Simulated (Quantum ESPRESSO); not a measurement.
LaGaO3 under changes of volume

One of the cells (11.987 Å³/atom); the others are scaled copies at fixed shape and fractional positions:

```
La Ga O
1.0
     3.91346    0.00000    0.00000
     0.00000    3.91346    0.00000
     0.00000    0.00000    3.91346
La Ga O
1 1 3
Direct
  0.50000 0.50000 0.50000
  0.00000 0.00000 0.00000
  0.50000 0.00000 0.00000
  0.00000 0.00000 0.50000
  0.00000 0.50000 0.00000
```

The cell comes from a database or a generator and needn't be the stable form of this composition.

```yaml
Program: Quantum ESPRESSO 7.5
Functional: PBE
Potentials_or_basis: SSSP 1.3 efficiency PBE
Cutoff: 952 eV
Density_cutoff: 7619 eV
k_mesh: 7 × 7 × 7
Occupations: fermi-dirac, width 0.05 eV
Spin: no spin polarisation
```

```tsv
volume (Å³/atom)	energy over the lowest point (meV/atom)	pressure (GPa)	gap on the mesh (eV)
11.268	?	?	?
11.508	13.10	8.0	3.46
11.747	3.56	3.8	3.44
11.987	0.00	0.0	3.42
12.227	1.78	-3.3	3.31
12.467	8.39	-6.4	3.08
```

Question: What does the run at 11.268 Å³/atom give?

Answer: Energy over the lowest point 29.28 meV/atom; pressure 12.6 GPa; gap on the mesh 3.48 eV.

Worked out: A Birch-Murnaghan fit of order 3 (a polynomial in V^(-2/3)) to the other rows has its minimum at 12.02 Å³/atom with B0 = V·E''(V) = 177 GPa and B' = 4.6. It gives 29.38 meV/atom at 11.268 Å³/atom, against the run's 29.28, and -dE/dV = 13.3 GPa, against 12.6. A parabola through the other rows of the gap, of slope 6.89 eV per unit of ln V there, extrapolates to 3.34 eV, against the run's 3.48.

Energies are extrapolated to zero smearing.

Caveats: spin-orbit coupling is left out, which moves the levels of the heavy elements; an odd mesh through Γ misses points on the zone boundary, where band edges often lie.

Run times: 6 timed runs behind this (PBE single point; inputs of 5 atoms) took 2.4 to 4 min of wall time each (median 3 min), on one thread of Arm Neoverse V2. Launch command: `OMP_NUM_THREADS=1 pw.x -in pw.in > pw.out`. The hosts were shared with other jobs.
